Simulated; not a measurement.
# Step by step: YbPd, relaxation of cell and atoms

Computed with an electronic-structure code, DFT, PBE, PAW with the program's default frozen-core files, scalar-relativistic.

Command: `dft run input.yaml --threads 1 --pin off --max-ram 3072MiB --backend cpu --events-out ev --progress --plain --runs-dir out` The run took 10 s on 1 thread of AMD EPYC 9R14 (Zen 4) (shared host).

```yaml
crystal:
  lattice:
    - [3.447, 0.0, 0.0]
    - [0.0, 3.447, 0.0]
    - [0.0, 0.0, 3.447]
  atoms:
    - { symbol: Yb, position: [0.5, 0.5, 0.5] }
    - { symbol: Pd, position: [0.0, 0.0, 0.0] }
kpoints:
  mp_grid: { grid: [10, 10, 10] }
scf:
  occupations: { method: fermi_dirac, width: 0.05 }
hamiltonian:
  xc: pbe
  pseudopotentials: { kind: paw }
output:
  forces: true
  stress: true
  efg: { contact_densities: true }
relax:
  f_tol: 0.005
  max_steps: 80
  cell: {}
```

Spin polarisation is left out, and whether a magnetic state lies lower isn't shown here. Semilocal functionals without U also describe localised f shells poorly.

No spin–orbit coupling, which matters for the heavy atoms here.

The geometry is COD entry 1523885, unchecked; take it as a test cell.

The cutoff is 420 eV; energies and pressures of the walk include the program's estimate of the Pulay term.

Each frame lists the cell vectors (Å), then Cartesian positions (Å); symmetry keeps all forces zero. Free energies count from the first step, -20769.3672 eV.

The walk took 5 evaluations in all; steps that aren't listed are left out.

Step 1: E = 0.0 meV, P = 3.82 GPa

```
cell 3.4470 0.0000 0.0000 0.0000 3.4470 0.0000 0.0000 0.0000 3.4470
Yb    1.7235    1.7235    1.7235
Pd    0.0000    0.0000    0.0000
```

Step 2:

```
cell 3.5430 0.0000 0.0000 0.0000 3.5430 0.0000 0.0000 0.0000 3.5430
Yb    1.7715    1.7715    1.7715
Pd    0.0000    0.0000    0.0000
```

Step 3: E = -22.9 meV, P = -0.20 GPa

```
cell 3.5078 0.0000 0.0000 0.0000 3.5078 0.0000 0.0000 0.0000 3.5078
Yb    1.7539    1.7539    1.7539
Pd    0.0000    0.0000    0.0000
```

(1) Give the energy, pressure of step 2.

(2) How does the relaxation end?

Answers

(1) E = -12.9 meV, P = -2.09 GPa
```
Yb    1.7715    1.7715    1.7715
Pd    0.0000    0.0000    0.0000
```

(2) It converges, with a = 3.504 Å, b = 3.504 Å, c = 3.504 Å, α = 90.00°, β = 90.00°, γ = 90.00° (conventional cell, space group Pm-3m). The last solve (on a basis chosen afresh for the final cell, so its energy is not quite comparable) gives E = -23.6 meV, P = -0.01 GPa:
```
cell 3.5044 0.0000 0.0000 0.0000 3.5044 0.0000 0.0000 0.0000 3.5044
Yb    1.7522    1.7522    1.7522
Pd    0.0000    0.0000    0.0000
```
